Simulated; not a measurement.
An input for MgO

We look at MgO: a measured crystal structure (space group Fm-3m), with 2 atoms per cell. Source: COD entry 9006463, which need not be the ambient phase.

The calculation used an electronic-structure code, DFT, PBE, PAW, plane waves, scalar-relativistic.

```yaml
crystal:
  lattice:
    - [0.0, 2.1368, 2.1368]
    - [2.1368, 0.0, 2.1368]
    - [2.1368, 2.1368, 0.0]
  atoms:
    - { symbol: Mg, position: [0.0, 0.0, 0.0] }
    - { symbol: O, position: [0.5, 0.5, 0.5] }
hamiltonian:
  xc: pbe
  pseudopotentials: { kind: paw }
basis:
  ecutwfc: 420
kpoints:
  mp_grid: { grid: [9, 9, 9] }
scf:
  occupations: { method: fermi_dirac, width: 0.1 }
  lower_state_search: "off"
  algorithm: density_mixing
  max_iter: 100
  mixing: { algorithm: broyden, ndim: 8, beta: 2.0 }
output:
  forces: true
  stress: true
```

Gaps of semilocal functionals run low against measured ones.

The run was started with:
```sh
dft run input.yaml --threads 2 --pin off --max-ram 5120MiB --backend cpu --events-out ev --progress --plain --runs-dir out
```

Machine: 2 threads of Arm Neoverse V2, with other jobs on the host.

Task: Does the program run this input?

Result: No, it refuses it: invalid value for `scf.mixing.beta`: must be finite and in (0, 1]; got 2

Task: What has to change?

Result: The setting at fault is “Broyden, β 2.0, history 8”: with the default settings (MSR1 mixing, preconditioner none) the same cell converges in 6 iterations, with a gap of 4.33 eV on the k-mesh. Changes that cure it: β lowered to 0.5 (5 iterations).
